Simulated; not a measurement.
## Pa: one input, then a changed one

The cell is COD entry 1537782, as deposited and not checked against the literature; nothing was relaxed. The listed cell was then made from it by scaling, straining or moving an atom.

First run: DFT, PBE, all-electron PAW with datasets made for the crystal, scalar-relativistic.

```yaml
crystal:
  lattice:
    - [-1.9503, 1.9503, 1.622]
    - [1.9503, -1.9503, 1.622]
    - [1.9503, 1.9503, -1.622]
  atoms:
    - { symbol: Pa, position: [0.0, 0.0, 0.0] }
kpoints:
  mp_grid: { grid: [13, 13, 13] }
scf:
  occupations: { method: fermi_dirac, width: 0.05 }
hamiltonian:
  xc: pbe
  pseudopotentials: { kind: all_electron, datasets: crystal }
output:
  forces: true
  stress: true
  eigenvalues: true
  efg: { contact_densities: true }
```

Result: converged; pressure 0.41 GPa; 10 SCF iterations.

Semilocal functionals without a Hubbard term describe localised f shells poorly; where the shell is localised, the real material differs.

Spin–orbit coupling is left out, though it moves levels of the heavy atoms by tenths of an eV or more.

The input is then changed:

```diff
@@ -10,4 +10,5 @@
 scf:
   occupations: { method: fermi_dirac, width: 0.05 }
+  n_extra_bands: 2
 hamiltonian:
   xc: pbe
@@ -18,3 +19,4 @@
   eigenvalues: true
   efg: { contact_densities: true }
+accuracy: low
```

Task: Predict the outcome of the changed run.

Result: It was refused before any iteration. The program says:
```
Error: hamiltonian.pseudopotentials.datasets: crystal, beside a feature not held to (accuracy, as the run sets its own cutoffs) — the datasets of this kind: all_electron run are made for its crystal, and no such run has been held to what stands beside, or a reason given rules it out; change each as told or leave it out, or set another kind (and leave the keys of all_electron out)
```
